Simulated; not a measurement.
## ScPt: the change of pressure with volume per atom

Results calculated with an electronic-structure code, not measured. Periodic Kohn-Sham DFT of a crystal at fixed atoms; pressure and stress are positive in compression; the energy is the free energy less that of spherical unpolarised free atoms; site moments are those in the method's own spheres, positive along +z.

Cell of the first row (space group Pm-3m, No. 221):
```
CELL_PARAMETERS angstrom
3.21460 0.00000 0.00000
0.00000 3.21460 0.00000
0.00000 0.00000 3.21460
ATOMIC_POSITIONS crystal
Sc 0.50000 0.50000 0.50000
Pt 0.00000 0.00000 0.00000
```

Settings of every row: method frozen-core PAW; functional PBE; relativity scalar; k mesh 10x10x10; filling fermi-dirac; smearing width 0.05 eV; wave cutoff 420 eV; paw set soft_2.

Atom start moment: 0 on all atoms.

Limits: no spin-orbit coupling on heavy atoms.

```csv
row,volume per atom (Å³),pressure (GPa)
1,16.609,13.603
2,17.046,8.861
3,17.483,4.685
4,17.92,?
5,18.357,-2.215
```

Question: what pressure should row 4 give?

Worked fit of pressure. Take u = (V_r/V)^(2/3) − 1 with V_r = 17.264 Å³ an atom, which is twice the finite (Eulerian) strain; such expansions in the strain, on which the Birch-Murnaghan equation of state is built, carry the rest volume and the bulk modulus. The shown rows have u = 0.02612, 0.00851, -0.00837, -0.0401. Least squares give pressure = 6.7116 + 247.552 × u + 622.23 × u² GPa; a straight line predicts inner rows, each left out in turn, worse (root mean square 0.43 against 0.0047 GPa). The rows lie off it by 0.001, -0.002, 0.002, 0.000. The pressure vanishes at u = -0.0293, or V = 18.05 Å³ an atom, and there the bulk modulus at fixed shape and fractions is B = −V dP/dV = (2/3)(1 + u) dP/du = 137 GPa. The withheld row has u = -0.02456, so the fit gives 6.7116 + 247.552 × (-0.02456) + 622.23 × (-0.02456)² = 1.007 GPa.

The calculation gave 1.01 GPa. The fit lies 0.003 GPa (0.019 % of the column's range) below it; its largest miss of a shown row is 0.002 GPa.

Cost: 5 timed runs behind this (inputs of 2 atoms) took 4.1 to 17 s of wall time each (median 4.3 s), on one thread (processor not recorded). The program was a development build.
